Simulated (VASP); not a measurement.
PdPt in VASP: the effect of dispersion

Crystal: PdPt.

```
CELL_PARAMETERS angstrom
1.38340 0.79871 4.56037
-1.38340 0.79871 4.56037
0.00000 -1.59741 4.56037
ATOMIC_POSITIONS crystal
Pt 0.50000 0.50000 0.50000
Pd 0.00000 0.00000 0.00000
```

The cell comes from a database or a generator and needn't be the stable form of this composition.

Alike in all runs:

* Program: VASP 6.6.1
* Task: relaxation of cell and atoms
* Functional: PBEsol
* Potentials or basis: VASP PAW PBE potentials, release 64 (Pt, Pd)
* Cutoff: 600 eV
* k mesh: 11 × 11 × 11
* Occupations: fermi-dirac, width 0.05 eV
* Spin: no spin polarisation

Each run relaxes the cell or the atoms first.

```tsv
dispersion	relaxed volume (Å³/atom)	relaxed volume (Å³/atom)
none	14.72	14.72
D3	14.31	14.31
D3(BJ)	14.28	14.28
D4	?	?
rVV10	14.66	14.66
```

Task: What does the run with dispersion D4 give?

Result: Relaxed volume 14.50 Å³/atom; relaxed volume 14.50 Å³/atom.

Caveats: the PAW data sets were made with another functional, which shifts forces and pressure a little; pairwise dispersion overbinds metals, which lowers pressure and volume (some runs).

Timing: 5 timed runs behind this (inputs of 2 atoms) needed 5.5 to 13 min of wall time each (median 8.1 min), on one MPI rank of Intel Xeon 6975P-C (Granite Rapids). Among them: PBEsol cell relaxation, 5.5 min; PBEsol+D4 cell relaxation, 8.1 min. This isn't a like-for-like benchmark. The hosts were shared with other jobs, which can slow a run.
